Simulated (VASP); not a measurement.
# Equation of state for 7 compounds in the rock-salt structure

PBE, VASP 6.6.1. Volumes (times the given one): 0.91, 0.94, 0.97, 1, 1.03, 1.06, 1.09. Cutoff, mesh and other numerical settings are chosen for each system.

| System | Equilibrium volume (Å³/atom) | Bulk modulus (GPa) | Pressure derivative of the modulus |
|---|---|---|---|
| BaS | 33.656 | 41.3 | 4.5 |
| LiCl | 17.053 | 31.8 | 4.3 |
| CaSe | 26.540 | 47.8 | 4.1 |
| KBr | 37.808 | 13.4 | 4.8 |
| BaTe | 44.530 | 28.5 | 4.3 |
| PbTe | 35.432 | 38.5 | 4.5 |
| NaI | 34.831 | 15.1 | 4.7 |

Limits: noted for BaTe: the minimum lies near or beyond the end of the volumes run, so volume and modulus are extrapolated and a better centred series is needed.

## Input for BaTe

INCAR:
```
GGA = PE
ISMEAR = 0
SIGMA = 0.03
LWAVE = F
LCHARG = F
ISIF = 2
NSW = 0
PREC = Accurate
LASPH = T
LREAL = F
ALGO = Normal
EDIFF = 1E-7
NELM = 120
GGA_COMPAT = F
ENCUT = 580
EFERMI = MIDGAP
```

KPOINTS:
```
Automatic mesh
0
Gamma
  9 9 9
  0 0 0
```

POSCAR.step1:
```
BaTe
1.0
    0.0000000000      3.3044676895      3.3044676895
    3.3044676895      0.0000000000      3.3044676895
    3.3044676895      3.3044676895      0.0000000000
Ba Te
1 1
Direct
    0.0000000000      0.0000000000      0.0000000000
    0.5000000000      0.5000000000      0.5000000000
```

POSCAR.step2:
```
BaTe
1.0
    0.0000000000      3.3403886307      3.3403886307
    3.3403886307      0.0000000000      3.3403886307
    3.3403886307      3.3403886307      0.0000000000
Ba Te
1 1
Direct
    0.0000000000      0.0000000000      0.0000000000
    0.5000000000      0.5000000000      0.5000000000
```

POSCAR.step3:
```
BaTe
1.0
    0.0000000000      3.3755532004      3.3755532004
    3.3755532004      0.0000000000      3.3755532004
    3.3755532004      3.3755532004      0.0000000000
Ba Te
1 1
Direct
    0.0000000000      0.0000000000      0.0000000000
    0.5000000000      0.5000000000      0.5000000000
```

POSCAR.step4:
```
BaTe
1.0
    0.0000000000      3.4100000000      3.4100000000
    3.4100000000      0.0000000000      3.4100000000
    3.4100000000      3.4100000000      0.0000000000
Ba Te
1 1
Direct
    0.0000000000      0.0000000000      0.0000000000
    0.5000000000      0.5000000000      0.5000000000
```

POSCAR.step5:
```
BaTe
1.0
    0.0000000000      3.4437645721      3.4437645721
    3.4437645721      0.0000000000      3.4437645721
    3.4437645721      3.4437645721      0.0000000000
Ba Te
1 1
Direct
    0.0000000000      0.0000000000      0.0000000000
    0.5000000000      0.5000000000      0.5000000000
```

POSCAR.step6:
```
BaTe
1.0
    0.0000000000      3.4768797245      3.4768797245
    3.4768797245      0.0000000000      3.4768797245
    3.4768797245      3.4768797245      0.0000000000
Ba Te
1 1
Direct
    0.0000000000      0.0000000000      0.0000000000
    0.5000000000      0.5000000000      0.5000000000
```

POSCAR.step7:
```
BaTe
1.0
    0.0000000000      3.5093758110      3.5093758110
    3.5093758110      0.0000000000      3.5093758110
    3.5093758110      3.5093758110      0.0000000000
Ba Te
1 1
Direct
    0.0000000000      0.0000000000      0.0000000000
    0.5000000000      0.5000000000      0.5000000000
```

Commands (each step's output is kept before the next begins):
```
cat potpaw_PBE.64/Ba_sv/POTCAR potpaw_PBE.64/Te/POTCAR > POTCAR
cp POSCAR.step1 POSCAR
mpirun -np 1 vasp_std > vasp.out
cp POSCAR.step2 POSCAR
mpirun -np 1 vasp_std > vasp.out
cp POSCAR.step3 POSCAR
mpirun -np 1 vasp_std > vasp.out
cp POSCAR.step4 POSCAR
mpirun -np 1 vasp_std > vasp.out
cp POSCAR.step5 POSCAR
mpirun -np 1 vasp_std > vasp.out
cp POSCAR.step6 POSCAR
mpirun -np 1 vasp_std > vasp.out
cp POSCAR.step7 POSCAR
mpirun -np 1 vasp_std > vasp.out
```

Run times: 7 timed runs behind this (PBE equation of state; inputs of 2 atoms) took 2.1 to 7.4 min of wall time each (median 3.9 min), on one MPI rank of various AMD EPYC and Intel Xeon processors. The hosts were shared, so the times are rough.
